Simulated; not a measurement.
Compressing In: a fit and a missing row

In, I4/mmm, a = 3.390 Å, c = 4.785 Å. The program: PBE, PAW, 420 eV, Γ-centred 18×18×18 mesh on 1 atom, Gaussian smearing 0.10 eV; no spin polarisation. Shape and atoms are relaxed at each volume; pressure is positive in compression.

```
V (Å³/atom) P (GPa)
     24.196        ?
     25.021     4.32
     25.845     2.60
     26.670     1.17
     27.495    -0.02
     28.320    -1.01
     29.145    -1.82
     30.245    -2.70
```

Problem. Take V0 = 27.495 Å³/atom, count pressures from its P0 = -0.02 GPa, fit the third-order Birch–Murnaghan form to the other rows, and predict the missing pressure.

Solution. With the Eulerian strain f = ½[(V0/V)^(2/3) − 1] and y = (P − P0)/[3f(1 + 2f)^(5/2)], the form is the line y = B0 + 1.5 B0 (B0′ − 4) f. Rows (f, y): 0.03244, 38.1; 0.02106, 37.4; 0.01026, 36.7; -0.00976, 35.5; -0.01905, 34.7; -0.03079, 34.0. Means f = 0.0006933, y = 36.067; Σ(Δf)² = 0.003004, ΣΔfΔy = 0.1957; the slope is their ratio. y = 36.02 + 65.15 f GPa, so B0 = 36.0 GPa and B0′ = 4 + 2 × (65.15)/(3 × 36.02) = 5.21. At V = 24.196, f = 0.04447, y = 38.92 and P = 6.40 GPa. The run gave 6.38 GPa, so the fit is 0.02 GPa too high, a small miss on the scale of the series.

Wall times, where recorded: PBE fixed-volume relaxation (6 runs), 18 to 21 s each; PBE cell relaxation, 91 s. They ran on one thread of Arm Neoverse V1. The times give a sense of scale, and aren't a controlled comparison. The hosts were shared, and the program was a development build.
